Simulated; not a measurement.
Bi2Pd (Urvantsevite): the effect of target pressure

Crystal: Bi2Pd (Urvantsevite).

```xyz
3
Lattice="-1.6810 1.6810 6.4915 1.6810 -1.6810 6.4915 1.6810 1.6810 -6.4915" Properties=species:S:1:pos:R:3 pbc="T T T"
Bi    0.0000    0.0000    8.2702
Bi    0.0000    0.0000    4.7128
Pd    0.0000    0.0000    0.0000
```

Alike in all runs:

| Quantity | Value |
| --- | --- |
| Program | unnamed code |
| Task | relaxation of cell and atoms |
| Functional | PBEsol |
| Potentials or basis | built-in PAW |
| Cutoff | 420 eV (not typed: the program's choice for these potentials) |
| k mesh | 11 × 11 × 11 |
| Occupations | fermi-dirac, width 0.05 eV |
| Spin | no spin polarisation |

Each run relaxes the cell or the atoms first.

```tsv
target pressure	relaxed volume (Å³/atom)
0 GPa	24.11
2 GPa	23.44
5 GPa	?
10 GPa	21.65
20 GPa	20.22
30 GPa	19.19
```

Task: What does the run with target pressure 5 GPa give?

Result: Relaxed volume 22.65 Å³/atom.

Worked out: In Murnaghan's law V^(-B') rises as a straight line in P. The other rows fit best with B' = 5.0, V0 = 24.09 Å³/atom and B0 = 71 GPa, which gives 22.68 Å³/atom at 5 GPa, against the run's 22.65.

Caveats: the plane-wave basis is chosen anew once the cell has moved, so the energies of steps on either side of that aren't comparable; the PAW data sets come from PBE, with cores solved anew for the run's functional, which leaves a small shift of forces and pressure; the volume moved by over 15 % (some runs).

Cost: 6 timed runs behind this (PBEsol cell relaxation; inputs of 3 atoms) needed 79 s to 2.3 min of wall time each (median 93 s), on 2 threads of Intel Xeon at 2.5 GHz (Skylake/Cascade Lake). Launch command: `dft run input.yaml --threads 2 --pin off --max-ram 5632MiB --backend cpu --events-out ev --progress --plain --runs-dir out`. The hosts were shared, so the times are rough. The program was a development build.
